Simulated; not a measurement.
The system is Ti3Nb.

```
Nb Ti
1.0
     4.13343    0.00000    0.00000
     0.00000    4.13343    0.00000
     0.00000    0.00000    4.13343
Nb Ti
1 3
Direct
  0.00000 0.00000 0.00000
  0.50000 0.50000 0.00000
  0.50000 0.00000 0.50000
  0.00000 0.50000 0.50000
```

The cell comes from a database or a generator and needn't be the stable form of this composition.

| Item | Value |
| --- | --- |
| Program | unnamed code |
| Task | single point |
| Functional | PBEsol |
| Potentials or basis | all-electron LAPW, scalar-relativistic |
| Cutoff | 216 eV (chosen from the basis error) |
| Basis error allowed | 0.001 eV/atom |
| k mesh | 7 × 7 × 7 |
| Occupations | fermi-dirac, width 0.05 eV |
| Spin | no spin polarisation |

On this cell: pressure -5.0 GPa; largest force zero by symmetry; band gap on the k mesh none (metal or under the smearing width).

The same run follows on a disturbed copy (atoms moved at random, drawn with an rms of 0.05 Å):

```
Nb Ti
1.0
     4.13343    0.00000    0.00000
     0.00000    4.13343    0.00000
     0.00000    0.00000    4.13343
Nb Ti
1 3
Cartesian
  -0.0398 0.0584 0.0514
  2.0204 2.0302 -0.0045
  2.0632 -0.0343 2.0460
  -0.0519 2.1032 2.0620
```

What changes?

The energy (extrapolated to zero smearing) moves by +10.2 meV/atom; pressure -4.8 GPa; largest force 0.574 eV/Å; band gap on the k mesh none (metal or under the smearing width).

Forces in eV/Å, atoms in the order of the input:
```
Nb   0.099 -0.382 -0.417
Ti  -0.006  0.294 -0.050
Ti  -0.228  0.171  0.271
Ti   0.136 -0.082  0.195
```

Stress tensor (GPa, compression positive):
```
-4.59 -0.03  0.02
-0.03 -4.67  0.04
 0.02  0.04 -5.12
```

Cost: of two timed runs behind this (PBEsol single point; inputs of 4 atoms), the shorter took 7.2 s of wall time and the longer 1.7 min, on 2 threads of Arm Neoverse V2. Launch command: `dft run input.yaml --threads 2 --pin off --max-ram 8192MiB --backend cpu --events-out ev --progress --plain --runs-dir out`. The hosts were shared with other jobs. The program was a development build.
